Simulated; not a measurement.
Crystal: EuZn2Sb2.

```
Eu Sb Zn
1.0
     4.51087    0.00000    0.00000
    -2.25543    3.90652    0.00000
     0.00000    0.00000    7.52255
Eu Sb Zn
1 2 2
Direct
  0.00000 0.00000 0.00000
  0.33333 0.66667 0.26743
  0.66667 0.33333 0.73257
  0.33333 0.66667 0.63850
  0.66667 0.33333 0.36150
```

The cell is a database's computed one.

- Program: an electronic-structure code
- Task: relaxation of cell and atoms
- Functional: revPBE
- Potentials or basis: built-in PAW
- Cutoff: 420 eV (not typed: the program's choice for these potentials)
- k mesh: 7 × 7 × 4
- Occupations: fermi-dirac, width 0.05 eV
- Spin: collinear spin, ferromagnetic start
- Starting moments: [7.0, 0.0, 0.0, 0.0, 0.0] μB

At the start: volume 26.51 Å³/atom.

Q: Where does the relaxation end?

A: It ends after 6 steps and the volume is 27.66 Å³/atom (+4.3 %); space group P-3m1 (No. 164, to 0.05 Å); moment 6.95 μB per cell.

The path:
```tsv
step	energy change (eV)	largest force (eV/Å)	volume (Å³)
1	0.0000	0.2003	132.56
2	-0.0318	0.1741	140.27
3	-0.0429	0.0300	138.77
4	-0.0437	0.0134	138.20
5	-0.0438	0.0043	138.30
6	-0.0462	0.0043	138.30
```

Final structure:
```xyz
5
Lattice="4.5991 0.0000 0.0000 -2.2996 3.9830 0.0000 0.0000 0.0000 7.5497" Properties=species:S:1:pos:R:3 pbc="T T T"
Eu    0.0000    0.0000    0.0000
Sb    0.0000    2.6553    1.9978
Sb    2.2996    1.3277    5.5519
Zn    0.0000    2.6553    4.8267
Zn    2.2996    1.3277    2.7230
```

Caveat: the plane-wave basis is chosen anew once the cell has moved, so the energies of steps on either side of that aren't comparable; a cell with one magnetic atom can't hold antiferromagnetic order, which such compounds often take; without U or exact exchange the f levels are misplaced, which can close gaps and shift moments and volumes; the PAW data sets come from PBE, with cores solved anew for the run's functional, which leaves a small shift of forces and pressure.

Cost: the revPBE cell relaxation behind this (5 atoms in its input) took 45 s (wall time) on 2 threads of Intel Xeon 6975P-C (Granite Rapids), with a peak memory of 0.7 GiB. Launch command: `dft run input.yaml --threads 2 --pin off --max-ram 5632MiB --backend cpu --events-out ev --progress --plain --runs-dir out`. The host was shared, and the program was a development build.
